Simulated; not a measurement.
A plane-wave DFT run (scalar-relativistic PAW potentials unless the input names others): input and command.

```yaml
crystal:
  lattice:
    - [0.0, 2.8805364529, 2.8805364529]
    - [2.8805364529, 0.0, 2.8805364529]
    - [2.8805364529, 2.8805364529, 0.0]
  atoms:
    - { symbol: Ge, position: [0.0, 0.0, 0.0] }
    - { symbol: Ge, position: [0.25, 0.25, 0.25] }
basis:
  ecutwfc: 420
kpoints:
  mp_grid: { grid: [14, 14, 14] }
hamiltonian:
  xc: pbesol
scf:
  occupations: { method: gaussian, width: 0.1 }
  max_iter: 5
output:
  forces: true
  eigenvalues: true
  stress: true
```

```bash
dft run input.yaml --threads 1 --pin off --max-ram 2560MiB --backend cpu --events-out ev --progress --plain --runs-dir out
```

Abridged log:
```
Pseudopotentials: kind: paw
Pseudopotential: Ge, paw, valence charge 14, recommended cutoff 420 eV (normal)
Functional definition: PBEsol
Crystal: 2 atoms, lattice volume = 47.802 Å³
Basis set: ecut = 420 eV, 941 PW (Γ), exchange–correlation on 60×60×60 points (8 copies of the dense FFT grid, shifted against one another)
Bands: 18, of which v1, the nominal top of the filled ones, is band 14 counted from 1 (13 counted from 0)
Symmetry: 48 space group operations
Space group: Fd-3m (ITA 227), of the structure as read, at distance tolerance 3.6e-5 Å
k-points: 104 of 2744
Initial density: superposition of atomic densities (neutral atoms: chi_scale 0, normalization atom), corrected by the library's trained network
Initial wavefunctions: pseudopotential atomic-orbital guess
Functional: x = pbesol(κ = 0.804, μ = 0.12345679), c = pbesol(β = 0.046)
SCF iter   1: F=—  HF=-8506.976972 eV  |F-HF|=—  |Δ(HF+E_count)|=         —  Δρ=2.85e-3  dr2=5.21e-3  ethr=1.77e-3  ⟨swp⟩=5.7  Hψ=8734  notcnv=0
SCF iter   2: F=—  HF=-8506.975594 eV  |F-HF|=—  |Δ(HF+E_count)|=   1.38e-3  Δρ=2.01e-3  dr2=2.86e-3  ethr=1.86e-5  ⟨swp⟩=1.0  Hψ=2704  notcnv=0
SCF iter   3: F=—  HF=-8506.975572 eV  |F-HF|=—  |Δ(HF+E_count)|=   2.20e-5  Δρ=8.98e-4  dr2=2.76e-4  ethr=1.02e-5  ⟨swp⟩=3.0  Hψ=8684  notcnv=0
SCF iter   4: F=—  HF=-8506.975540 eV  |F-HF|=—  |Δ(HF+E_count)|=   3.24e-5  Δρ=3.54e-4  dr2=1.27e-4  ethr=9.86e-7  ⟨swp⟩=2.0  Hψ=7441  notcnv=0
SCF iter   5: F=—  HF=-8506.975529 eV  |F-HF|=—  |Δ(HF+E_count)|=   1.12e-5  Δρ=1.93e-4  dr2=1.71e-5  ethr=4.54e-7  ⟨swp⟩=2.0  Hψ=7300  notcnv=0
```

What should be changed?

The fault is too few SCF iterations (scf.max_iter: not typed → 5, the first being the value of the sound run). Setting it back cures it. The log, from which this was withheld above, says: «Error: did not converge after 5 iterations: dr2 = 1.71e-5 (threshold 1.00e-7), under the density mixer `msr1`, which `scf.mixing.algorithm: auto` chose by the deck's other keys (type `scf.mixing.algorithm: msr1` to keep it); raise `scf.max_iter`, which need not help a stalled SCF, or adjust the mixing (`scf.mixing`) or, under a smearing, its width (`scf.occupations.width` …» The run stopped without converging. A reference run from the same start on usual settings converged with pressure -2.70 GPa, largest force 0.000 eV/Å, no gap on the mesh.

Time: 2.7 s on 1 thread of Intel(R) Xeon(R) Platinum 8488C (Sapphire Rapids), with other jobs on the host, peak memory 0.38 GiB.